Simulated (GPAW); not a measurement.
# GaAs (P6_3mc) in GPAW: a series of runs, part 2 of 2

GPAW 26.7.0. The steps go on from the part before.

**4. Single point, PBE**

File run.py:

```python
from ase.dft.bandgap import bandgap
from ase.io import read, write
from ase.units import GPa
from gpaw import GPAW, PW

atoms = read('GaAs.cif')

calc = GPAW(mode=PW(600),
            xc='PBE',
            kpts={'size': (6, 6, 3), 'gamma': True},
            occupations={'name': 'fermi-dirac', 'width': 0.05},
            nbands=18,
            convergence={'density': 1e-05, 'energy': 1e-05},
            maxiter=80,
            txt='gpaw.txt')
atoms.calc = calc
energy = atoms.get_potential_energy()
forces = atoms.get_forces()
stress = atoms.get_stress()
calc.write('gs.gpw')
write('result.traj', atoms)
print(f'Energy: {energy:.6f} eV')
print('Forces (eV/A):')
print(forces.round(4))
print('Stress (GPa):', (stress / GPa).round(3))
print('Fermi level:', round(calc.get_fermi_level(), 4), 'eV')
print(f'Gap: {bandgap(calc)[0]:.4f} eV, direct: {bandgap(calc, direct=True)[0]:.4f} eV')
```

File GaAs.cif:

```cif
data_GaAs
_cell_length_a 3.99359044
_cell_length_b 3.99359044
_cell_length_c 6.58610919
_cell_angle_alpha 90.00000000
_cell_angle_beta 90.00000000
_cell_angle_gamma 120.00000000
_space_group_name_H-M_alt 'P6_3mc'
_space_group_name_Hall 'P 6c -2c'
_space_group_IT_number 186
loop_
_space_group_symop_operation_xyz
'x,y,z'
'x-y,x,z+1/2'
'-y,x-y,z'
'-x,-y,z+1/2'
'-x+y,-x,z'
'y,-x+y,z+1/2'
'y,x,z+1/2'
'x,x-y,z'
'x-y,-y,z+1/2'
'-y,-x,z'
'-x,-x+y,z+1/2'
'-x+y,y,z'
loop_
_atom_site_label
_atom_site_type_symbol
_atom_site_symmetry_multiplicity
_atom_site_Wyckoff_symbol
_atom_site_fract_x
_atom_site_fract_y
_atom_site_fract_z
_atom_site_occupancy
As1 As 2 b 0.6666666667 0.3333333333 0.8740159000 1
Ga1 Ga 2 b 0.6666666667 0.3333333333 0.4999841000 1
```

Potentials or basis: GPAW PAW data sets (gpaw-data 1.2.1), pw.

On the command line:

```console
OMP_NUM_THREADS=1 python run.py
```

gpaw.txt:

```text
__  _  _
 | _ |_)|_||  |
 |__||  | ||/\| - 26.7.0

Input parameters:
  mode=PW(ecut=600.0),
  convergence={'density': 1e-05, 'energy': 1e-05},
  kpts=MonkhorstPack(size=(6, 6, 3), gamma=True),
  maxiter=80,
  nbands=18,
  occupations=Occupations(name='fermi-dirac', width=0.05),
  xc=XC(name='PBE')

Diagonalizing LCAO Hamiltonian
Converting LCAO to pw mode

        Ga
            As

            Ga
        As

Atoms  # Å, Bohr magnetons
|   | symbol |        x |        y |        z |    initial magnetic moments |
|---|--------|----------|----------|----------|-----------------------------|
| 0 |     As | 1.996795 | 1.152850 | 5.756364 | ( 0.0000,  0.0000,  0.0000) |
| 1 |     As | 0.000000 | 2.305701 | 2.463310 | ( 0.0000,  0.0000,  0.0000) |
| 2 |     Ga | 1.996795 | 1.152850 | 3.292950 | ( 0.0000,  0.0000,  0.0000) |
| 3 |     Ga | 0.000000 | 2.305701 | 6.586004 | ( 0.0000,  0.0000,  0.0000) |

Unit cell  # Å
| periodic |         x |        y |        z |  lengths |     angles |
|----------|-----------|----------|----------|----------|------------|
|      yes |  3.993590 | 0.000000 | 0.000000 | 3.993590 |  90.000000 |
|      yes | -1.996795 | 3.458551 | 0.000000 | 3.993590 |  90.000000 |
|      yes |  0.000000 | 0.000000 | 6.586109 | 6.586109 | 120.000000 |

Number of symmetries: 6
Symmetry operations  # r_c * U_cc + t_c -> r_c
|   | kind |            matrix            |
|---|------|------------------------------|
| 0 |  σ   |  1, 1, 0,  0,-1, 0,  0, 0, 1 |
| 1 |  E   |  1, 0, 0,  0, 1, 0,  0, 0, 1 |
| 2 |  C3  |  0, 1, 0, -1,-1, 0,  0, 0, 1 |
| 3 |  σ   |  0,-1, 0, -1, 0, 0,  0, 0, 1 |
| 4 |  σ   | -1, 0, 0,  1, 1, 0,  0, 0, 1 |
[... 132 lines left out ...]
SCF iterations
|iter     | |      energy | eigst |  dens |
|---------|-|-------------|-------|-------|
|iter:   1| |  -16.587558 | -0.65 |       |
|iter:   2| |  -16.551974 | -2.96 | -0.89 |
|iter:   3| |  -16.399010 | -2.11 | -0.92 |
|iter:   4| |  -16.402628 | -3.76 | -1.52 |
|iter:   5| |  -16.403207 | -4.62 | -2.03 |
|iter:   6| |  -16.403255 | -5.89 | -2.78 |
|iter:   7| |  -16.403257c| -7.25 | -3.52 |
|iter:   8| |  -16.403258c| -8.04c| -4.08 |
|iter:   9| |  -16.403258c| -7.89c| -4.45 |
|iter:  10| |  -16.403258c| -8.66c| -5.30c|

Converged in 10 steps
Energy contributions relative to reference atoms: (reference = -228775.290258)

Energy contributions:
  Kinetic:          51.844691
  Coulomb:         -45.816460
  Zero:              0.039438
  External:          0.000000
  Xc:              -22.470886
  Entropy:          -0.000081
  Spinorbit:         0.000000
  ----------------------------
  Free energy:     -16.403298
  Extrapolated:    -16.403258

dipole moment: (-0.000035, -0.000058, 20.701374)  # |e|*Ang

Fermi level: 5.241
Eigenvalues  # (at kpt = [0.000, 0.000, 0.000])
| band index |      eig [eV] | occ [0-2] |
|------------|---------------|-----------|
|          0 |        -7.801 |     2.000 |
|          1 |        -6.198 |     2.000 |
|          2 |        -1.725 |     2.000 |
|          3 |         3.711 |     2.000 |
|          4 |         3.711 |     2.000 |
|          5 |         4.772 |     2.000 |
[... 8 lines left out ...]
|         14 |        10.378 |     0.000 |
|         15 |        12.286 |     0.000 |
|        ... |               |           |
|         17 |        12.989 |     0.000 |

Gap: 0.534 eV
Transition (v -> c):
  (s=0, k=0, n=7, [0.00, 0.00, 0.00]) -> (s=0, k=0, n=8, [0.00, 0.00, 0.00])
No difference between direct/indirect transitions

Forces  # eV/Ang
|        x |       y |        z |
|----------|---------|----------|
| -0.00000 | 0.00000 | -0.02408 |  # As   0
|  0.00000 | 0.00000 | -0.02417 |  # As   1
| -0.00000 | 0.00000 |  0.02411 |  # Ga   2
|  0.00000 | 0.00000 |  0.02411 |  # Ga   3

Stress tensor  # eV/Ang^3
|         x |         y |         z |
|-----------|-----------|-----------|
| -0.023898 |  0.000000 |  0.000000 |
|  0.000000 | -0.023898 |  0.000000 |
|  0.000000 |  0.000000 | -0.022640 |

# Writing to gs.gpw (mode='')
```

Results:

```yaml
Free_energy: -16.4033 eV
Pressure: 3.8 GPa
Largest_force: 0.024 eV/Å
Band_gap_on_the_k_mesh: 0.53 eV, direct
```

Forces on the atoms (eV/Å):
```
As   0.000  0.000 -0.024
As   0.000  0.000 -0.024
Ga   0.000  0.000  0.024
Ga   0.000  0.000  0.024
```

Stress tensor (GPa, compression positive):
```
3.83 0.00 0.00
0.00 3.83 0.00
0.00 0.00 3.63
```

Levels at points of the mesh, in eV from the valence-band top:
```tsv
k point	band 5	band 6	band 7	band 8	band 9	band 10	band 11	band 12
(0.00, 0.00, 0.00)	-1.24	-0.18	0.00	0.00	0.53	0.74	3.52	3.52
(0.50, 0.50, 0.00)	-4.10	-2.71	-2.42	-1.22	1.34	2.33	3.81	4.58
```

**5. Relaxation of cell and atoms, AM05, target pressure 5 GPa, at which the enthalpy is minimised**

File run.py:

```python
from ase.filters import FrechetCellFilter
from ase.io import read, write
from ase.optimize import FIRE
from ase.units import GPa
from gpaw import GPAW, PW, setup_paths

setup_paths.insert(0, '.')

atoms = read('POSCAR')

calc = GPAW(mode=PW(600),
            xc='AM05',
            kpts={'size': (6, 6, 3), 'gamma': True},
            occupations={'name': 'fermi-dirac', 'width': 0.05},
            nbands=18,
            convergence={'density': 1e-06, 'energy': 1e-06, 'eigenstates': 1e-10},
            maxiter=150,
            txt='gpaw.txt')
atoms.calc = calc
opt = FIRE(FrechetCellFilter(atoms, scalar_pressure=5 * GPa), trajectory='relax.traj', logfile='-')
done = opt.run(fmax=0.02, steps=60)
calc.write('gs.gpw')
write('result.traj', atoms)
print('Converged:', done)
print('Cell:', atoms.cell.cellpar().round(4))
print('Volume:', round(atoms.get_volume(), 4))
print(atoms.get_scaled_positions().round(5))
```

File POSCAR:

```
GaAs
1.0
    3.9935904432      0.0000000000      0.0000000000
   -1.9967952216      3.4585507761      0.0000000000
    0.0000000000      0.0000000000      6.5861091900
As Ga
2 2
Direct
    0.6666666667      0.3333333333      0.8740159000
    0.3333333333      0.6666666667      0.3740159000
    0.6666666667      0.3333333333      0.4999841000
    0.3333333333      0.6666666667      0.9999841000
```

Potentials or basis: PAW data sets generated in the run's folder for this functional, pw.

On the command line:

```console
gpaw-setup -f AM05 As Ga
OMP_NUM_THREADS=1 python run.py
```

gpaw.txt:

```text
__  _  _
 | _ |_)|_||  |
 |__||  | ||/\| - 26.7.0

Input parameters:
  mode=PW(ecut=600.0),
  convergence={'density': 1e-06, 'energy': 1e-06, 'eigenstates': 1e-10},
  kpts=MonkhorstPack(size=(6, 6, 3), gamma=True),
  maxiter=150,
  nbands=18,
  occupations=Occupations(name='fermi-dirac', width=0.05),
  xc=XC(name='AM05')

Diagonalizing LCAO Hamiltonian
Converting LCAO to pw mode

        Ga
            As

            Ga
        As

Atoms  # Å, Bohr magnetons
|   | symbol |         x |        y |        z |    initial magnetic moments |
|---|--------|-----------|----------|----------|-----------------------------|
| 0 |     As |  1.996795 | 1.152850 | 5.756364 | ( 0.0000,  0.0000,  0.0000) |
| 1 |     As | -0.000000 | 2.305701 | 2.463310 | ( 0.0000,  0.0000,  0.0000) |
[... 240 lines left out ...]
| 2 |     Ga |  1.994064 | 1.151274 | 3.288259 | ( 0.0000,  0.0000,  0.0000) |
| 3 |     Ga | -0.000000 | 2.302547 | 6.576492 | ( 0.0000,  0.0000,  0.0000) |

Unit cell  # Å
| periodic |         x |        y |         z |  lengths |     angles |
|----------|-----------|----------|-----------|----------|------------|
|      yes |  3.988129 | 0.000000 | -0.000000 | 3.988129 |  90.000000 |
|      yes | -1.994064 | 3.453821 |  0.000000 | 3.988129 |  90.000000 |
|      yes | -0.000000 | 0.000000 |  6.576466 | 6.576466 | 120.000000 |

Number of symmetries: 6
Symmetry operations  # r_c * U_cc + t_c -> r_c
|   | kind |            matrix            |
|---|------|------------------------------|
| 0 |  σ   |  1, 1, 0,  0,-1, 0,  0, 0, 1 |
| 1 |  E   |  1, 0, 0,  0, 1, 0,  0, 0, 1 |
| 2 |  C3  |  0, 1, 0, -1,-1, 0,  0, 0, 1 |
| 3 |  σ   |  0,-1, 0, -1, 0, 0,  0, 0, 1 |
| 4 |  σ   | -1, 0, 0,  1, 1, 0,  0, 0, 1 |
| 5 |  C3  | -1,-1, 0,  1, 0, 0,  0, 0, 1 |
[... 2549 lines left out ...]
Stress tensor  # eV/Ang^3
|         x |         y |         z |
|-----------|-----------|-----------|
| -0.032287 |  0.000000 | -0.000000 |
|  0.000000 | -0.032287 |  0.000000 |
| -0.000000 |  0.000000 | -0.032427 |

Forces  # eV/Ang
|       x |        y |        z |
|---------|----------|----------|
| 0.00000 | -0.00000 | -0.00011 |  # As   0
| 0.00000 |  0.00000 | -0.00011 |  # As   1
| 0.00000 | -0.00000 |  0.00011 |  # Ga   2
| 0.00000 |  0.00000 |  0.00011 |  # Ga   3

Interpolating wave functions to new cell
[... 226 lines left out ...]
Forces  # eV/Ang
|        x |       y |        z |
|----------|---------|----------|
| -0.00000 | 0.00000 | -0.00137 |  # As   0
|  0.00000 | 0.00000 | -0.00137 |  # As   1
| -0.00000 | 0.00000 |  0.00137 |  # Ga   2
|  0.00000 | 0.00000 |  0.00138 |  # Ga   3

# Writing to gs.gpw (mode='')
```

Results:

```
Free energy                                            : -16.9811 eV
Relaxed volume                                         : 21.65 Å³/atom
Relaxed cell                                           : a = 3.930 Å, b = 3.930 Å, c = 6.475 Å, α = 90.00°, β = 90.00°, γ = 120.00°
Space group after relaxing (to 0.05 Å)                 : P6_3mc (No. 186)
Energy change on relaxing (the enthalpy is what falls) : +20.5 meV/atom
Ionic steps                                            : 13
Pressure after relaxing                                : 5.1 GPa
Band gap on the k mesh                                 : 0.83 eV, direct
```

Step by step:
| step | energy change (eV) | largest force (eV/Å) | pressure (GPa) | volume (Å³) |
| --- | --- | --- | --- | --- |
| 1 | 0.0000 | 0.0131 | 1.05 | 90.97 |
| 2 | 0.0029 | 0.0112 | 1.37 | 90.59 |
| 3 | 0.0105 | 0.0075 | 1.98 | 89.86 |
| 4 | 0.0257 | 0.0025 | 2.89 | 88.86 |
| 5 | 0.0512 | 0.0028 | 4.03 | 87.67 |
| 6 | 0.0879 | 0.0061 | 5.33 | 86.42 |
| 7 | 0.0877 | 0.0058 | 5.32 | 86.42 |
| 8 | 0.0872 | 0.0050 | 5.31 | 86.44 |
| 9 | 0.0865 | 0.0040 | 5.29 | 86.46 |
| 10 | 0.0856 | 0.0027 | 5.26 | 86.49 |
| 11 | 0.0845 | 0.0013 | 5.22 | 86.52 |
| 12 | 0.0833 | 0.0001 | 5.18 | 86.56 |
| 13 | 0.0819 | 0.0014 | 5.14 | 86.60 |

Final structure:
```
CELL_PARAMETERS angstrom
3.92982 0.00000 0.00000
-1.96491 3.40332 0.00000
0.00000 0.00000 6.47492
ATOMIC_POSITIONS crystal
As 0.66667 0.33333 0.87388
As 0.33333 0.66667 0.37388
Ga 0.66667 0.33333 0.50012
Ga 0.33333 0.66667 0.00012
```

Levels at points of the mesh, in eV from the valence-band top:
```tsv
k point	band 4	band 5	band 6	band 7	band 8	band 9	band 10	band 11	band 12	band 13
(0.00, 0.00, 0.00)	-1.34	-1.34	-0.20	0.00	0.00	0.83	0.90	3.48	3.48	3.90
(0.50, 0.50, 0.00)	-6.01	-4.39	-2.90	-2.63	-1.30	1.27	2.46	3.81	4.56	5.66
```

Caveat: the real-space grid changes only in steps as the cell moves; an odd mesh through Γ misses points on the zone boundary, where band edges often lie. AM05 gaps usually lie below the measured ones, often by a third to a half.

**6. Relaxation of cell and atoms, r2SCAN**

File run.py:

```python
from ase.filters import FrechetCellFilter
from ase.io import read, write
from ase.optimize import FIRE
from gpaw import GPAW, PW

atoms = read('GaAs.cif')

calc = GPAW(mode=PW(600),
            xc='MGGA_X_R2SCAN+MGGA_C_R2SCAN',
            kpts={'size': (6, 6, 3), 'gamma': True},
            occupations={'name': 'fermi-dirac', 'width': 0.05},
            nbands=18,
            convergence={'density': 1e-06, 'energy': 1e-06, 'eigenstates': 1e-10},
            maxiter=150,
            txt='gpaw.txt')
atoms.calc = calc
opt = FIRE(FrechetCellFilter(atoms), trajectory='relax.traj', logfile='-')
done = opt.run(fmax=0.05, steps=60)
calc.write('gs.gpw')
write('result.traj', atoms)
print('Converged:', done)
print('Cell:', atoms.cell.cellpar().round(4))
print('Volume:', round(atoms.get_volume(), 4))
print(atoms.get_scaled_positions().round(5))
```

GaAs.cif is that of step 4.

Potentials or basis: GPAW PAW data sets (gpaw-data 1.2.1), pw.

On the command line:

```console
OMP_NUM_THREADS=1 python run.py
```

Results (log left out):

```
Free energy                            : -48.4547 eV
Relaxed volume                         : 22.81 Å³/atom
Relaxed cell                           : a = 3.998 Å, b = 3.998 Å, c = 6.592 Å, α = 90.00°, β = 90.00°, γ = 120.00°
Space group after relaxing (to 0.05 Å) : P6_3mc (No. 186)
Energy gained by relaxing              : 0.2 meV/atom
Ionic steps                            : 4
Pressure after relaxing                : 0.3 GPa
Band gap on the k mesh                 : 0.99 eV, direct
```

Forces in eV/Å, atoms in the order of the input:
```
As   0.000  0.000  0.002
As   0.000  0.000  0.002
Ga   0.000  0.000 -0.002
Ga   0.000  0.000 -0.002
```

The path:
```
step  energy change (eV)  largest force (eV/Å)  pressure (GPa)  volume (Å³)
   1              0.0000                0.0168            0.50        90.97
   2             -0.0002                0.0130            0.46        91.02
   3             -0.0004                0.0062            0.38        91.11
   4             -0.0007                0.0020            0.27        91.24
```

Final structure:
```
CELL_PARAMETERS angstrom
3.99791 0.00000 0.00000
-1.99895 3.46229 0.00000
0.00000 0.00000 6.59161
ATOMIC_POSITIONS crystal
As 0.66667 0.33333 0.87389
As 0.33333 0.66667 0.37389
Ga 0.66667 0.33333 0.50010
Ga 0.33333 0.66667 0.00010
```

Levels at points of the mesh, in eV from the valence-band top:
```csv
k point,band 5,band 6,band 7,band 8,band 9,band 10,band 11,band 12
"(0.00, 0.00, 0.00)",-1.28,-0.19,0.00,0.00,0.99,1.11,3.82,3.82
"(0.50, 0.50, 0.00)",-4.20,-2.79,-2.46,-1.25,1.63,2.71,4.11,4.92
```

Caveat: the real-space grid changes only in steps as the cell moves; the PAW data sets were made with another functional, which shifts forces and pressure a little; an odd mesh through Γ misses points on the zone boundary, where band edges often lie. r2SCAN opens gaps a little over a GGA but as a rule still falls short of measured ones.

**7. Overview**

| task | level | potentials or basis | cell | eigensolver | maxiter | optimizer | fmax | max steps | other keys | gap on the mesh (eV) | pressure (GPa) | relaxed volume (Å³/atom) | largest force (eV/Å) |
| --- | --- | --- | --- | --- | --- | --- | --- | --- | --- | --- | --- | --- | --- |
| relaxation of cell and atoms | revTPSS+D3(BJ) | GPAW PAW data sets (gpaw-data 1.2.1), pw | relaxed to -2 GPa | davidson | 150 | BFGS | 0.02 eV/Å | 60 | - | 0.68 | -1.9 | - | 0.02 |
| relaxation of cell and atoms | BLYP+D3(BJ) | PAW data sets generated in the run's folder for this functional, pw | relaxed | davidson | 150 | LBFGS | 0.05 eV/Å | 40 | - | 0.21 | 0.0 | 23.18 | 0.03 |
| single point | PBE | GPAW PAW data sets (gpaw-data 1.2.1), pw | as given | - | 80 | - | - | - | several, not listed | 0.53 | 3.8 | - | 0.02 |
| relaxation of cell and atoms | AM05 | PAW data sets generated in the run's folder for this functional, pw | relaxed to 5 GPa | - | 150 | FIRE | 0.02 eV/Å | 60 | - | 0.83 | 5.1 | - | - |
| relaxation of cell and atoms | r2SCAN | GPAW PAW data sets (gpaw-data 1.2.1), pw | relaxed | - | 150 | FIRE | 0.05 eV/Å | 60 | - | 0.99 | 0.3 | 22.81 | - |

Alike in all rows: no spin polarisation; k mesh 6 × 6 × 3; cutoff (eV) 600; smearing fermi-dirac 0.05 eV.

Caveats: the real-space grid changes only in steps as the cell moves (some runs); an odd mesh through Γ misses points on the zone boundary, where band edges often lie (some runs); the PAW data sets were made with another functional, which shifts forces and pressure a little (some runs).

Absolute energies hang on the potentials; compare differences alone.
